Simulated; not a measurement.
What sets the Se vacancy content of GeSe₂

All numbers below come from DFT PBE, scalar-relativistic, plane waves, PAW.

Plane waves to 420 eV, a k mesh through Γ of 3×3×3 on the computed 23-atom cell and Gaussian smearing (0.02 eV); no spin polarisation.

The ordered crystal (I-42d, 29.59 Å³/atom, a gap on the mesh of 1.64 eV), relaxed at this level:

```
Ge Se
1.0
    -3.03294    3.03294    4.82460
     3.03294   -3.03294    4.82460
     3.03294    3.03294   -4.82460
Ge Se
2 4
Direct
  0.50000 0.50000 0.00000
  0.25000 0.75000 0.50000
  0.37502 0.85884 0.98384
  0.14116 0.12500 0.51618
  0.87500 0.39118 0.01616
  0.60882 0.62498 0.48382
```

The crystal stands on its own mesh of 6×6×6. The changed cells were relaxed on coarser meshes and computed once more on meshes like the one named, which can leave forces up to 0.25 eV/Å.

The crystal forms from the elements' standard states with -0.259 eV/atom, or -0.39 eV per Se. From a supercell of 24 atoms neutral Se atoms were removed at random and the cells relaxed:

```
Se removed energy a vacancy, Se-rich (eV) volume / perfect gap on mesh (eV)
         1                            1.15             0.964              1.16
         2                            1.10             0.933              0.67
         3                            1.02             0.881              0.48
```

Problem. Over what range can the formation energy of the neutral Se vacancy move?

Solution. With k vacancies in the cell, E_v = [E(defect cell) − E(perfect cell)]/k + μ(Se). With μ counted from the standard state, the compound is stable against the two elements for -0.39 eV ≤ Δμ ≤ 0, so for the most dilute cell E_v runs from 1.15 eV (Se-rich) to 1.15 − 0.39 = 0.76 eV (Ge-rich). At 1000 K the site fraction 1/[1 + exp(E_v/k_BT)] spans 2e-6 to 1e-4. Other phases of the two elements can narrow the range. Vacancies of Ge, antisites and interstitials weren't computed and can be far cheaper. Even the most dilute cell lacks 6.2 % of its Se, far from an isolated defect.

With 3 vacancies the cost is 1.02 eV each against 1.15 eV: in these draws vacancies change each other's cost by 0.15 eV each at most.

An odd mesh misses points on the zone edge, so a gap read on it can be too wide.

Cost: 6 runs of about 100 core-minutes in all (earlier runs that led there not counted), on Arm Neoverse V1 (shared hosts).